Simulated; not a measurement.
Method: DFT r2SCAN, scalar-relativistic, plane waves, PAW. Settings: cutoff 500 eV, Γ-centred meshes no coarser than 0.19 Å⁻¹ for metals and 0.3 Å⁻¹ for insulators (2π included), Gaussian smearing.

All energies are static (0 K, no zero-point motion). The comparison covers the computed candidates alone. The k mesh leaves about 4 meV/atom of noise in metals. No run is spin-polarised.

17 distinct structures were compared, and only named types are asked about.

(1) Which is lower for Zr, the bcc or the dhcp structure, and by how much?

(2) Which is lower for Zr, the samarium (9R) or the beta-tungsten (A15) structure, and by how much?

(3) Which is lower for Zr, the dhcp or the beta-tin structure, and by how much?

Answers

(1) The dhcp structure, by 63 meV/atom. It takes 23.6 Å³/atom against 23.0.

(2) The samarium (9R) structure, by 145 meV/atom. It takes 23.5 Å³/atom against 23.1.

(3) The dhcp structure, by 462 meV/atom. It takes 23.6 Å³/atom against 23.4.

Cost: 25 of the runs behind this (r2SCAN cell relaxation) took 5.3 s to 10 min of wall time each (median 53 s), on 1 to 8 threads of Intel Xeon Platinum 8488C (Sapphire Rapids), where recorded. Some hosts were shared, so the times are rough. The program was a development build.
